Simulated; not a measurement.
## Does relaxation matter for the field gradients of Ta₂Sn₂O₇?

Start: a COD entry, atoms as given.

Space group Fd-3m:1 (No. 227); a = 10.4700 Å.

```csv
site,Wyckoff,site symmetry,x,y,z
Ta,16d,.-3m,0.1250,0.1250,0.6250
Sn,16c,.-3m,0.6250,0.6250,0.1250
O9,8a,-43m,0.5000,0.5000,0.0000
O11,48f,2.mm,0.2000,0.5000,0.0000
```

One atom of each set is listed; the run and its k-mesh use a cell of 22 atoms with edges of 7.40, 7.40, 7.40 Å.

Level of theory: DFT, PBE, plane waves and PAW, scalar-relativistic, 420 eV cutoff, Γ-centred 4×4×4 k-points, Fermi–Dirac smearing 0.01 eV.

The largest force at the start is 1.1 eV/Å. Relaxing the ions at fixed cell moves them by 0.092 Å at most (atom 12, O) and 0.068 Å rms. End positions:

Ta (0.1250, 0.1250, 0.6250)
Sn (0.6250, 0.6250, 0.1250)
O9 (0.5000, 0.5000, 0.0000)
O11 (0.1912, 0.5000, 0.0000)

```tsv
site	moved (Å)	first shell before	first shell after	V_zz before (10²¹ V/m²)	η before
Ta	0.000	6 O at 2.01 Å	6 O at 1.98 Å	19.19	0.00
Sn	0.000	8 O at 2.27–2.60 Å	8 O at 2.27–2.67 Å	-24.7	0.00
O11	0.092	2 Ta at 2.01 Å, angle 134°	2 Ta at 1.98 Å, angle 139°	0.88	0.64
```

Question: How do the gradients change?

Answer: 

```
site  V_zz after  η after  change of V_zz
  Ta        5.42     0.00          -13.77
  Sn       -26.1     0.00           -1.39
 O11        0.28     0.33           -0.60
```

The largest change of V_zz is on Ta, from 19.19 to 5.42. In per cent, |V_zz| changes by -72 on Ta, +6 on Sn, -68 on O (all sites that start above 0.5). Where |V_zz| stays above 0.1, η moves most on O11, from 0.64 to 0.33. Sites without a gradient aren't listed.

Without spin–orbit coupling the gradients at and beside Ta can be off by some per cent, at some sites by more. With these PAW files V_zz is typically within 2 to 3 % of all-electron values, but misses above 10 % occur on Ta.
Before: At this cell the PBE pressure is 7 GPa, so with PBE the cell would grow if it were relaxed. With a gap of 0.9 eV on this mesh, small gradients can still move by 0.1 × 10²¹ V/m² or more as the k-mesh gets denser.
After: At this cell the PBE pressure is 12 GPa, so with PBE the cell would grow if it were relaxed. The entry's cell may itself be off.

Cost: of two timed runs behind this (inputs of 22 atoms), the shorter took 19 s of wall time and the longer 39 s, on 4 threads of Arm Neoverse N1. Launch command: `dft run input.yaml --threads 4 --pin off --max-ram 8192MiB --backend cpu --events-out ev --progress --plain --runs-dir out`. The hosts were shared with other jobs. The program was a development build.
